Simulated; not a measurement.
## TaP: frozen-core PAW against all-electron methods

```yaml
crystal:
  lattice:
    - [-1.66500, 1.66500, 5.69500]
    - [1.66500, -1.66500, 5.69500]
    - [1.66500, 1.66500, -5.69500]
  atoms:
    - { symbol: Ta, position: [0.00000, 0.00000, 0.00000] }
    - { symbol: Ta, position: [0.75000, 0.25000, 0.50000] }
    - { symbol: P, position: [0.50000, 0.50000, 0.00000] }
    - { symbol: P, position: [0.25000, 0.75000, 0.50000] }
```

Atom numbers follow the list: Ta1, Ta2, P3, P4.

The cell comes from COD entry 9008974, which wasn't checked; take it as a given geometry.

No spin–orbit coupling, which matters for the heavy atoms here.

Methods: DFT, PBEsol, PAW with the program's default frozen-core files, scalar-relativistic; DFT, PBEsol, all-electron LAPW, scalar-relativistic.

For PAW: a Γ-centred 17×17×17 k mesh, Fermi–Dirac smearing of 0.05 eV, cutoff 420 eV, no spin polarisation; the PAW files were made with PBE, and the program remakes their frozen cores for this functional. LAPW targets a basis error of 1 meV/atom. The runs share mesh, smearing and spin set-up. Plane-wave (PAW) pressures include the program's estimate of the Pulay term.

Stress and pressure are positive in compression.

Levels count from the Fermi level.

| quantity | PAW | LAPW |
| --- | --- | --- |
| pressure (GPa) | 12.52 | 12.18 |
| stress xx (GPa) | 26.79 | 26.30 |
| stress zz (GPa) | -16.03 | -16.07 |
| highest filled level at Γ (eV) | -0.021 | -0.024 |
| lowest empty level at Γ (eV) | 0.886 | 0.889 |
| highest filled level at S0 (eV) | -0.797 | -0.799 |
| lowest empty level at S0 (eV) | 0.609 | 0.605 |

PAW's pressure differs from the LAPW value by +0.34 GPa.

Cost: of two timed runs behind this (inputs of 4 atoms), the shorter took 3.7 min of wall time and the longer 18 min, on one thread of Intel Xeon at 2.5 GHz (Skylake/Cascade Lake). Launch command: `dft run input.yaml --threads 1 --pin off --max-ram 4096MiB --backend cpu --events-out ev --progress --plain --runs-dir out`. The hosts were shared with other jobs. The program was a development build.
